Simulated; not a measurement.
Relaxation of SnS₂

The calculation used DFT PBE, scalar-relativistic, plane waves, PAW. Settings: 420 eV cutoff, 12×12×2 k-mesh, Gaussian smearing of 0.02 eV, no spin polarisation.

What was changed: equal strain along all axes, cell held, atoms relaxed: +3.0 %.

Command:

```bash
dft run input.yaml --threads 1 --pin off --max-ram 2560MiB --backend cpu --events-out ev --progress --plain --runs-dir out
```

Input:

```yaml
crystal:
  lattice:
    - [3.8135570734, 0.0, 0.0]
    - [-1.9067785367, 3.3026373043, 0.0]
    - [0.0, 0.0, 14.390510858]
  atoms:
    - { symbol: Sn, position: [0.3333333333, 0.6666666667, 0.6250003009] }
    - { symbol: Sn, position: [0.6666666667, 0.3333333333, 0.1250003009] }
    - { symbol: S, position: [0.6666666667, 0.3333333333, 0.726932149] }
    - { symbol: S, position: [0.3333333333, 0.6666666667, 0.226932149] }
    - { symbol: S, position: [0.0, 0.0, 0.0230695501] }
    - { symbol: S, position: [0.0, 0.0, 0.5230695501] }
basis:
  ecutwfc: 420
kpoints:
  mp_grid: { grid: [12, 12, 2] }
hamiltonian:
  xc: pbe
scf:
  occupations: { method: gaussian, width: 0.02 }
output:
  forces: true
  stress: true
  eigenvalues: true
relax:
  adjacent_minimum: "off"
  f_tol: 0.008
  max_steps: 40
```

F is the free energy.

At step 2 the energy rises: a step can overshoot before the optimiser corrects it.

Steps:

```
step F − F(1) (eV) largest force component (eV/Å)
   1         0.0000                           0.242
   2         0.0227                           0.406
   3        -0.0132                           0.013
   4        -0.0132                           0.000
```

Relaxed structure:

```yaml
crystal:
  lattice:
    - [3.81356, 0.00000, 0.00000]
    - [-1.90678, 3.30264, 0.00000]
    - [0.00000, 0.00000, 14.39051]
  atoms:
    - { symbol: Sn, position: [0.33333, 0.66667, 0.62500] }
    - { symbol: Sn, position: [0.66667, 0.33333, 0.12500] }
    - { symbol: S, position: [0.66667, 0.33333, 0.72504] }
    - { symbol: S, position: [0.33333, 0.66667, 0.22504] }
    - { symbol: S, position: [0.00000, 0.00000, 0.02496] }
    - { symbol: S, position: [0.00000, 0.00000, 0.52496] }
```

It takes space group P6_3mc (No. 186, hexagonal). The conventional cell has a = 3.814 Å, b = 3.814 Å, c = 14.391 Å, α = 90.00°, β = 90.00°, γ = 120.00°. Sn (site symmetry 3m) is surrounded by 6 S at 2.63 Å. S (site symmetry 3m) is surrounded by 3 Sn at 2.63 Å. S (site symmetry 3m) is surrounded by 3 Sn at 2.63 Å.

The run converged. It took 57 s on 1 thread of AMD EPYC 7R43 64-Core Processor (Zen 3), with other jobs on the host, peak memory 0.54 GiB.